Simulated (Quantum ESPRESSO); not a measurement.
# GaAs (F-43m): phonons against volume, part 2 of 7

Which modes of GaAs drive its thermal expansion?

Experimental results on record:
- volume expansion coefficient 16.2 1e-6/K, heat capacity C_P per formula unit 46.8 J/mol/K and bulk modulus 74.8 GPa near room temperature (given in “High-Throughput Prediction of Finite-Temperature Properties using the Quasi-Harmonic Approximation”, 2016, arXiv:1603.06924)

Quantum ESPRESSO 7.5; DFT LDA, scalar-relativistic, plane waves, PseudoDojo norm-conserving pseudopotentials.

So far. Step 2 (Probe on a coarse mesh): The start is under -2.1 GPa at this level and looks like an insulator or semiconductor on this mesh.

### Step 3. Relaxation

The vibrations must be taken about the equilibrium of this functional, not about the starting cell, so the structure is relaxed.

File relax.in:

```
&CONTROL
  calculation   = 'vc-relax'
  prefix        = 'x'
  outdir        = './tmp'
  pseudo_dir    = './pseudo'
  tprnfor       = .true.
  tstress       = .true.
  forc_conv_thr = 2.0d-05
  etot_conv_thr = 1.0d-07
  nstep         = 40
/
&SYSTEM
  ibrav       = 0
  nat         = 2
  ntyp        = 2
  ecutwfc     = 80.0
  occupations = 'smearing'
  smearing    = 'gaussian'
  degauss     = 0.002
/
&ELECTRONS
  conv_thr         = 1.0d-11
  mixing_beta      = 0.7
  electron_maxstep = 100
/
&IONS
/
&CELL
  press_conv_thr = 0.1
/
ATOMIC_SPECIES
 Ga     69.7230  Ga.upf
 As     74.9216  As.upf
CELL_PARAMETERS angstrom
     0.000000000    2.826850000    2.826850000
     2.826850000    0.000000000    2.826850000
     2.826850000    2.826850000    0.000000000
ATOMIC_POSITIONS crystal
 Ga     0.000000000   0.000000000   0.000000000
 As     0.250000000   0.250000000   0.250000000
K_POINTS automatic
 12 12 12 0 0 0
```

Command:

```sh
$ OMP_NUM_THREADS=1 mpirun -n 8 pw.x -nk 8 -in relax.in > relax.out
```

Output:

```text
[banner, memory and clock lines left out]
Program PWSCF v.7.5

     Message from routine setup:
     using ibrav=0 with symmetry is DISCOURAGED, use correct ibrav instead

     G-vector sticks info

     bravais-lattice index     =            0
     lattice parameter (alat)  =       7.5547  a.u.
     unit-cell volume          =     304.8842 (a.u.)^3
     number of atoms/cell      =            2
     number of atomic types    =            2
     number of electrons       =        28.00
     number of Kohn-Sham states=           18
     kinetic-energy cutoff     =      80.0000  Ry
     charge density cutoff     =     320.0000  Ry
     scf convergence threshold =      1.0E-11
     mixing beta               =       0.7000
     number of iterations used =            8  plain     mixing
     energy convergence thresh.=      1.0E-07
     force convergence thresh. =      2.0E-05
     press convergence thresh. =      1.0E-01
     Exchange-correlation= SLA  PW   NOGX NOGC
                           (   1   4   0   0   0   0   0)
     nstep                     =           40

     celldm(1)=   7.554690  celldm(2)=   0.000000  celldm(3)=   0.000000
     celldm(4)=   0.000000  celldm(5)=   0.000000  celldm(6)=   0.000000

     crystal axes: (cart. coord. in units of alat)
               a(1) = (   0.000000   0.707107   0.707107 )
               a(2) = (   0.707107   0.000000   0.707107 )
               a(3) = (   0.707107   0.707107   0.000000 )

     reciprocal axes: (cart. coord. in units 2 pi/alat)
               b(1) = ( -0.707107  0.707107  0.707107 )
               b(2) = (  0.707107 -0.707107  0.707107 )
               b(3) = (  0.707107  0.707107 -0.707107 )

     PseudoPot. # 1 for Ga read from file:
     ./pseudo/Ga.upf
     Pseudo is Norm-conserving + core correction, Zval = 13.0
     Using radial grid of 1858 points,  6 beta functions with:
                l(1) =   0
                l(2) =   0
                l(3) =   1
                l(4) =   1
                l(5) =   2
                l(6) =   2

     PseudoPot. # 2 for As read from file:
     ./pseudo/As.upf
     Pseudo is Norm-conserving + core correction, Zval = 15.0
     Using radial grid of 1326 points,  6 beta functions with:
                l(1) =   0
                l(2) =   0
                l(3) =   1
                l(4) =   1
                l(5) =   2
                l(6) =   2

     atomic species   valence    mass     pseudopotential
     Ga               13.00    69.72300     Ga( 1.00)
     As               15.00    74.92160     As( 1.00)

     24 Sym. Ops. (no inversion) found

   Cartesian axes

     site n.     atom                  positions (alat units)
         1        Ga     tau(   1) = (   0.0000000   0.0000000   0.0000000  )
         2        As     tau(   2) = (   0.3535534   0.3535534   0.3535534  )

     number of k points=    72  Gaussian smearing, width (Ry)=  0.0020
                       cart. coord. in units 2pi/alat
        k(    1) = (   0.0000000   0.0000000   0.0000000), wk =   0.0011574
        k(    2) = (   0.0589256   0.0589256  -0.0589256), wk =   0.0092593
        k(    3) = (   0.1178511   0.1178511  -0.1178511), wk =   0.0092593
        k(    4) = (   0.1767767   0.1767767  -0.1767767), wk =   0.0092593
        k(    5) = (   0.2357023   0.2357023  -0.2357023), wk =   0.0092593
        k(    6) = (   0.2946278   0.2946278  -0.2946278), wk =   0.0092593
        k(    7) = (  -0.3535534  -0.3535534   0.3535534), wk =   0.0046296
        k(    8) = (   0.1178511   0.0000000  -0.0000000), wk =   0.0069444
        k(    9) = (   0.1767767   0.0589256  -0.0589256), wk =   0.0277778
        k(   10) = (   0.2357023   0.1178511  -0.1178511), wk =   0.0277778
        k(   11) = (   0.2946278   0.1767767  -0.1767767), wk =   0.0277778
        k(   12) = (   0.3535534   0.2357023  -0.2357023), wk =   0.0277778
        k(   13) = (  -0.2946278  -0.4124790   0.4124790), wk =   0.0277778
        k(   14) = (  -0.2357023  -0.3535534   0.3535534), wk =   0.0277778
        k(   15) = (  -0.1767767  -0.2946278   0.2946278), wk =   0.0277778
        k(   16) = (  -0.1178511  -0.2357023   0.2357023), wk =   0.0277778
[...]
Dense  grid:    29603 G-vectors     FFT dimensions: (  45,  45,  45)

     Initial potential from superposition of free atoms

     starting charge      27.9977, renormalised to      28.0000
     Starting wfcs are   18 randomized atomic wfcs

     per-process dynamical memory:    30.9 Mb

     Self-consistent Calculation

     iteration #  1     ecut=    80.00 Ry     beta= 0.70
     Davidson diagonalization with overlap
     ethr =  1.00E-02,  avg # of iterations =  4.1

     Threshold (ethr) on eigenvalues was too large:
     Diagonalizing with lowered threshold

     Davidson diagonalization with overlap
     ethr =  1.62E-04,  avg # of iterations =  3.8

     total energy              =    -364.71482980 Ry
     estimated scf accuracy    <       0.04630980 Ry

     iteration #  2     ecut=    80.00 Ry     beta= 0.70
     Davidson diagonalization with overlap
     ethr =  1.65E-04,  avg # of iterations =  2.0

     total energy              =    -364.72230314 Ry
     estimated scf accuracy    <       0.00810722 Ry

     iteration #  3     ecut=    80.00 Ry     beta= 0.70
     Davidson diagonalization with overlap
     ethr =  2.90E-05,  avg # of iterations =  2.0

     total energy              =    -364.72426941 Ry
     estimated scf accuracy    <       0.00046284 Ry

     iteration #  4     ecut=    80.00 Ry     beta= 0.70
     Davidson diagonalization with overlap
     ethr =  1.65E-06,  avg # of iterations =  2.8

     total energy              =    -364.72434525 Ry
     estimated scf accuracy    <       0.00000691 Ry

     iteration #  5     ecut=    80.00 Ry     beta= 0.70
     Davidson diagonalization with overlap
     ethr =  2.47E-08,  avg # of iterations =  2.1

     total energy              =    -364.72434646 Ry
     estimated scf accuracy    <       0.00000038 Ry

     iteration #  6     ecut=    80.00 Ry     beta= 0.70
     Davidson diagonalization with overlap
     ethr =  1.37E-09,  avg # of iterations =  2.2

     total energy              =    -364.72434654 Ry
     estimated scf accuracy    <       0.00000002 Ry

     iteration #  7     ecut=    80.00 Ry     beta= 0.70
     Davidson diagonalization with overlap
     ethr =  6.53E-11,  avg # of iterations =  2.0

     total energy              =    -364.72434655 Ry
     estimated scf accuracy    <          6.1E-10 Ry

     iteration #  8     ecut=    80.00 Ry     beta= 0.70
[...]
l(3) =   1
                l(4) =   1
                l(5) =   2
                l(6) =   2

     atomic species   valence    mass     pseudopotential
     Ga               13.00    69.72300     Ga( 1.00)
     As               15.00    74.92160     As( 1.00)

     24 Sym. Ops. (no inversion) found

   Cartesian axes

     site n.     atom                  positions (alat units)
         1        Ga     tau(   1) = (  -0.0000000  -0.0000000   0.0000000  )
         2        As     tau(   2) = (   0.3501936   0.3501936   0.3501936  )

     number of k points=    72  Gaussian smearing, width (Ry)=  0.0020
                       cart. coord. in units 2pi/alat
[...]
k(   65) = (  -0.2379636  -0.4759273   0.7138909), wk =   0.0277778
        k(   66) = (  -0.1784727  -0.4164364   0.6544000), wk =   0.0555556
        k(   67) = (  -0.1189818  -0.3569455   0.5949091), wk =   0.0277778
        k(   68) = (  -0.1189818  -0.4759273   0.7138909), wk =   0.0277778
        k(   69) = (  -0.0594909  -0.4164364   0.6544000), wk =   0.0555556
        k(   70) = (   0.0000000  -0.3569455   0.5949091), wk =   0.0277778
        k(   71) = (  -0.7138909   0.2379636  -0.0000000), wk =   0.0138889
        k(   72) = (  -0.7138909   0.3569455   0.0000000), wk =   0.0069444

     Dense  grid:    28643 G-vectors     FFT dimensions: (  45,  45,  45)

     Initial potential from superposition of free atoms

     starting charge      27.9977, renormalised to      28.0000
     Starting wfcs are   18 randomized atomic wfcs

     per-process dynamical memory:    33.3 Mb

     Self-consistent Calculation

[...]
total energy              =    -364.72483291 Ry
[...]
iteration #  4     ecut=    80.00 Ry     beta= 0.70
     Davidson diagonalization with overlap
     ethr =  1.56E-06,  avg # of iterations =  2.5

     total energy              =    -364.72490848 Ry
     estimated scf accuracy    <       0.00000588 Ry

     iteration #  5     ecut=    80.00 Ry     beta= 0.70
     Davidson diagonalization with overlap
     ethr =  2.10E-08,  avg # of iterations =  2.4

     total energy              =    -364.72490956 Ry
     estimated scf accuracy    <       0.00000033 Ry

     iteration #  6     ecut=    80.00 Ry     beta= 0.70
     Davidson diagonalization with overlap
     ethr =  1.19E-09,  avg # of iterations =  2.1

     total energy              =    -364.72490963 Ry
     estimated scf accuracy    <       0.00000001 Ry

     iteration #  7     ecut=    80.00 Ry     beta= 0.70
     Davidson diagonalization with overlap
     ethr =  4.98E-11,  avg # of iterations =  2.1

     total energy              =    -364.72490964 Ry
     estimated scf accuracy    <          5.8E-10 Ry

     iteration #  8     ecut=    80.00 Ry     beta= 0.70
     Davidson diagonalization with overlap
     ethr =  2.08E-12,  avg # of iterations =  2.5

     total energy              =    -364.72490964 Ry
     estimated scf accuracy    <          8.1E-11 Ry

     iteration #  9     ecut=    80.00 Ry     beta= 0.70
     Davidson diagonalization with overlap
     ethr =  2.89E-13,  avg # of iterations =  2.0

     total energy              =    -364.72490964 Ry
     estimated scf accuracy    <          9.2E-12 Ry

     iteration # 10     ecut=    80.00 Ry     beta= 0.70
     Davidson diagonalization with overlap
     ethr =  1.00E-13,  avg # of iterations =  1.0

     total energy              =    -364.72490964 Ry
     estimated scf accuracy    <          1.2E-12 Ry

     iteration # 11     ecut=    80.00 Ry     beta= 0.70
     Davidson diagonalization with overlap
     ethr =  1.00E-13,  avg # of iterations =  1.0

     End of self-consistent calculation

          k = 0.0000 0.0000 0.0000 (  3527 PWs)   bands (ev):

[...]
k = 0.0000-0.2380 0.2380 (  3591 PWs)   bands (ev):

[...]
k = 0.3569 0.0000 0.0000 (  3591 PWs)   bands (ev):

[...]
k = 0.4759 0.0000-0.0000 (  3567 PWs)   bands (ev):

[...]
k = 0.5354 0.0595-0.0595 (  3568 PWs)   bands (ev):

[...]
k = 0.5949 0.0000-0.0000 (  3591 PWs)   bands (ev):

[...]
k =-0.7139 0.0000 0.0000 (  3572 PWs)   bands (ev):

[...]
k = 0.2380 0.1190 0.0000 (  3598 PWs)   bands (ev):

[...]
k = 0.2975 0.1785-0.0595 (  3590 PWs)   bands (ev):

[...]
k = 0.3569 0.2380-0.1190 (  3575 PWs)   bands (ev):

[...]
k = 0.3569 0.1190-0.0000 (  3577 PWs)   bands (ev):

[...]
k = 0.4164 0.1785-0.0595 (  3577 PWs)   bands (ev):

[...]
k = 0.0000-0.2380 0.3569 (  3573 PWs)   bands (ev):

[...]
k = 0.4759 0.1190-0.0000 (  3568 PWs)   bands (ev):

[...]
k =-0.1190-0.5949 0.7139 (  3565 PWs)   bands (ev):

[...]
k =-0.0595-0.5354 0.6544 (  3572 PWs)   bands (ev):

[...]
k =-0.0000-0.4759 0.5949 (  3570 PWs)   bands (ev):

[...]
k =-0.7139 0.1190 0.0000 (  3568 PWs)   bands (ev):

[...]
k =-0.2380-0.4759 0.7139 (  3571 PWs)   bands (ev):

[...]
13.9273  16.7936

          k =-0.1785-0.4164 0.6544 (  3575 PWs)   bands (ev):

[...]
14.1827  17.0378

          k =-0.1190-0.3569 0.5949 (  3578 PWs)   bands (ev):

[...]
15.1281  16.3015

          k =-0.1190-0.4759 0.7139 (  3579 PWs)   bands (ev):

[...]
14.8264  17.5139

          k =-0.0595-0.4164 0.6544 (  3581 PWs)   bands (ev):

   -26.4702 -26.4694 -26.4684 -26.4588 -26.4579  -6.1710  -6.0283  -6.0159
    -5.9897  -5.9724  -1.4985   2.1293   5.0580   5.8204  12.4250  13.6139
    14.5913  15.9954

          k = 0.0000-0.3569 0.5949 (  3578 PWs)   bands (ev):

   -26.4700 -26.4696 -26.4684 -26.4587 -26.4580  -6.1685  -6.0306  -6.0175
    -5.9876  -5.9737  -1.5693   2.2083   4.9425   6.0309  12.6551  13.9681
    14.2347  15.8818

          k =-0.7139 0.2380-0.0000 (  3594 PWs)   bands (ev):

   -26.4706 -26.4690 -26.4683 -26.4589 -26.4578  -6.1754  -6.0234  -6.0141
    -5.9934  -5.9699  -1.4341   2.0281   5.4063   5.5474  12.0815  12.3150
    16.0331  16.3290

          k =-0.7139 0.3569 0.0000 (  3552 PWs)   bands (ev):

   -26.4700 -26.4696 -26.4682 -26.4587 -26.4579  -6.1716  -6.0286  -6.0148
    -5.9890  -5.9733  -1.4177   2.0823   5.2061   5.3967  13.5570  13.5669
    14.2963  14.8730

     the Fermi energy is     9.1595 ev

!    total energy              =    -364.72490964 Ry
     estimated scf accuracy    <          1.6E-15 Ry
     smearing contrib. (-TS)   =      -0.00000000 Ry
     internal energy E=F+TS    =    -364.72490964 Ry

     The total energy is F=E-TS. E is the sum of the following terms:
     one-electron contribution =    -190.03515740 Ry
     hartree contribution      =     113.51407283 Ry
     xc contribution           =     -87.94795512 Ry
     ewald contribution        =    -200.25586994 Ry

     convergence has been achieved in  11 iterations

     Forces acting on atoms (cartesian axes, Ry/au):

     atom    1 type  1   force =     0.00000000    0.00000000    0.00000000
     atom    2 type  2   force =     0.00000000   -0.00000000   -0.00000000

     Total force =     0.000000     Total SCF correction =     0.000000

     Computing stress (Cartesian axis) and pressure

          total   stress  (Ry/bohr**3)                   (kbar)     P=       -0.95
  -0.00000643  -0.00000000   0.00000000           -0.95       -0.00        0.00
  -0.00000000  -0.00000643  -0.00000000           -0.00       -0.95       -0.00
   0.00000000   0.00000000  -0.00000643            0.00        0.00       -0.95

     XML data file, charge density, pseudopotentials, collected wavefunctions
```

Run time: 57 s. Hardware: 8 MPI ranks of Arm Neoverse V1, shared host.

The steps of the relaxation:

```tsv
step	energy less that of the first step (eV)	largest force (eV/Å)	volume (Å³)
1	0.0000	0.0000	45.18
2	-0.0051	0.0000	44.70
3	-0.0085	0.0000	43.99
4	-0.0085	0.0000	43.90
5	-0.0085	0.0000	43.90
6	-0.0077	0.0000	43.90
```

```tsv
conventional cell, symmetrised	before	after	change
a (Å)	5.654	5.600	-1.0 %
b (Å)	5.654	5.600	-1.0 %
c (Å)	5.654	5.600	-1.0 %
volume (Å³/atom)	22.59	21.95	-2.8 %
```

The relaxed structure:

```xyz
2
Lattice="0.0000 2.8000 2.8000 2.8000 0.0000 2.8000 2.8000 2.8000 0.0000" Properties=species:S:1:pos:R:3 pbc="T T T"
Ga    0.0000    0.0000    0.0000
As    1.4000    1.4000    1.4000
```

Numbers from this step:

```
volume per atom   : 21.95 Å³
pressure          : -0.09500 GPa
gap on the k-mesh : 0.4964 eV
```

After the last step pw.x solved the final cell once more on a basis chosen for it, which moves the energy without moving the atoms.

(Continued in part 3 of 7.)

[Logs are printed without paths, hosts, clocks, repeated set-up lines and the standing remarks that a program may print on its own settings, such as how far it seeks lower states.]

[Hosts, paths, dates, database ids (printed as entryN), source tags and the programs' standing remarks are cut or masked in the printed files.]

[A step with changed settings may run another functional than the one named; its input shows which.]

[Of the runs on displaced cells, only some may be shown.]
